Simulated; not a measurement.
Crystal: ThTi2O6.

```
CELL_PARAMETERS angstrom
4.91100 -1.91200 0.00000
4.91100 1.91200 0.00000
-3.39392 0.00000 6.16333
ATOMIC_POSITIONS crystal
Th 0.00000 0.00000 0.00000
Ti 0.17800 0.17800 0.60550
Ti 0.82200 0.82200 0.39450
O 0.34000 0.34000 0.88300
O 0.66000 0.66000 0.11700
O 0.02600 0.02600 0.68600
O 0.97400 0.97400 0.31400
O 0.70200 0.70200 0.58900
O 0.29800 0.29800 0.41100
```

```yaml
Program: an electronic-structure code
Task: single point
Functional: PBE
Potentials_or_basis: all-electron LAPW, scalar-relativistic
Cutoff: 463 eV (chosen from the basis error)
Basis_error_allowed: 0.001 eV/atom
k_mesh: 8 × 8 × 5
Occupations: fermi-dirac, width 0.05 eV
Spin: no spin polarisation
```

On this cell: pressure 4.5 GPa; largest force 1.495 eV/Å; band gap on the k mesh 3.17 eV, indirect (least direct gap 3.33 eV).

The same run follows on a disturbed copy (atoms moved at random, drawn with an rms of 0.05 Å):

```
Th Ti O
1.0
     4.91100   -1.91200    0.00000
     4.91100    1.91200    0.00000
    -3.39392    0.00000    6.16333
Th Ti O
1 2 6
Direct
  0.99667 0.99632 0.99662
  0.18488 0.17866 0.61487
  0.81968 0.82270 0.40418
  0.33755 0.34203 0.88324
  0.66400 0.65753 0.12382
  0.03576 0.00682 0.68123
  0.97294 0.97604 0.30969
  0.68975 0.70510 0.58731
  0.31587 0.28563 0.41209
```

Q: What does the disturbed cell give?

A: The energy moves by +34.0 meV/atom; pressure 5.1 GPa; largest force 3.132 eV/Å; band gap on the k mesh 3.01 eV, indirect (least direct gap 3.12 eV).

Forces on the atoms (eV/Å):
```
Th   0.337 -0.009  1.347
Ti  -1.561  0.072 -2.715
Ti   1.647 -0.156 -0.595
O    0.828  0.041  1.672
O   -1.068 -0.173 -1.501
O   -0.620  0.064  1.595
O    0.476  0.016 -0.672
O    1.455 -0.711  0.148
O   -1.493  0.856  0.721
```

Stress tensor (GPa, compression positive):
```
-0.65  0.58  4.61
 0.58  7.97  0.34
 4.61  0.34  8.06
```

Caveats: spin-orbit coupling is left out, which moves the levels of the heavy elements; an odd mesh through Γ misses points on the zone boundary, where band edges often lie; forces of over 1 eV/Å show positions far from the minimum, so gaps and moduli don't describe the material at rest (some runs).

Of two timed runs behind this (PBE single point; inputs of 9 atoms), the shorter took 1.8 min of wall time and the longer 7.5 min, on 8 threads of AMD EPYC 7R43 (Zen 3). Launch command: `dft run input.yaml --threads 8 --pin off --max-ram 28672MiB --backend cpu --events-out ev --progress --plain --runs-dir out`. The hosts were shared, so the times are rough. The program was a development build.
